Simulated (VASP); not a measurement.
MgTl:

```
Tl Mg
1.0
     3.62800    0.00000    0.00000
     0.00000    3.62800    0.00000
     0.00000    0.00000    3.62800
Tl Mg
1 1
Direct
  0.50000 0.50000 0.50000
  0.00000 0.00000 0.00000
```

```yaml
Program: VASP 6.6.1
Task: single point
Functional: PBE
Potentials_or_basis: VASP PAW PBE potentials, release 64 (Tl_d, Mg)
Cutoff: 520 eV
k_mesh: 7 × 7 × 7
Occupations: fermi-dirac, width 0.05 eV
Spin: no spin polarisation
```

On this cell: pressure 1.1 GPa; largest force zero by symmetry; band gap on the k mesh none (metal or under the smearing width).

The same run follows on a disturbed copy (atoms moved at random, drawn with an rms of 0.05 Å):

```
CELL_PARAMETERS angstrom
3.62800 0.00000 0.00000
0.00000 3.62800 0.00000
0.00000 0.00000 3.62800
ATOMIC_POSITIONS crystal
Tl 0.49819 0.50167 0.49561
Mg 0.99246 0.00681 0.00987
```

**Question.** What changes?

**Answer.** The energy (extrapolated to zero smearing) moves by +1.5 meV/atom; pressure 1.2 GPa; largest force 0.105 eV/Å; band gap on the k mesh none (metal or under the smearing width).

Forces in eV/Å, atoms in the order of the input:
```
Tl  -0.037  0.034  0.092
Mg   0.037 -0.034 -0.092
```

Cost: of two timed runs behind this (PBE single point; inputs of 2 atoms), the shorter needed 11 s of wall time and the longer 81 s, on one MPI rank of Intel Xeon Platinum 8488C (Sapphire Rapids). Launch command: `mpirun -np 1 vasp_std > vasp.out`. The hosts were shared with other jobs.
